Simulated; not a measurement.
Crystal: TaSeS.

```xyz
3
Lattice="3.4333 0.0000 0.0000 -1.7167 2.9733 0.0000 0.0000 0.0000 6.3999" Properties=species:S:1:pos:R:3 pbc="T T T"
Ta    0.0000    0.0000    0.0678
Se    1.7167    0.9911    4.7610
S     0.0000    1.9822    1.5712
```

The cell comes from a database or a generator and needn't be the stable form of this composition.

```yaml
Program: an electronic-structure code
Task: relaxation of cell and atoms
Functional: PBEsol
Dispersion: D4
Potentials_or_basis: built-in PAW
Cutoff: "420 eV (not typed: the program's choice for these potentials)"
k_mesh: 9 × 9 × 4
Occupations: fermi-dirac, width 0.05 eV
Spin: no spin polarisation
```

At the start: volume 21.78 Å³/atom.

Problem. Where does the relaxation end?

Solution. It ends after 7 steps and the volume is 19.17 Å³/atom (-12.0 %); space group P3m1 (No. 156, to 0.05 Å).

The path:
```csv
step,energy change (eV),largest force (eV/Å),volume (Å³)
1,0.0000,0.4151,65.33
2,-0.0498,0.6478,56.58
3,-0.1049,0.0392,58.43
4,-0.1085,0.0511,57.08
5,-0.1090,0.0121,57.59
6,-0.1090,0.0022,57.51
7,-0.1081,0.0023,57.51
```

Final structure:
```xyz
3
Lattice="3.3488 0.0000 0.0000 -1.6744 2.9001 0.0000 0.0000 0.0000 5.9215" Properties=species:S:1:pos:R:3 pbc="T T T"
Ta    0.0000    0.0000    0.0632
Se    1.6744    0.9667    4.2825
S     0.0000    1.9334    1.5758
```

Caveat: the plane-wave basis is chosen anew once the cell has moved, so the energies of steps on either side of that aren't comparable; the PAW data sets come from PBE, with cores solved anew for the run's functional, which leaves a small shift of forces and pressure.

Time and hardware: the PBEsol+D4 cell relaxation behind this (3 atoms in its input) took 52 s of wall time on 2 threads of Intel Xeon at 2.5 GHz (Skylake/Cascade Lake), with a peak memory of 0.45 GiB. The command was `dft run input.yaml --threads 2 --pin off --max-ram 5632MiB --backend cpu --events-out ev --progress --plain --runs-dir out`. The host was shared with other jobs. The program was a development build.
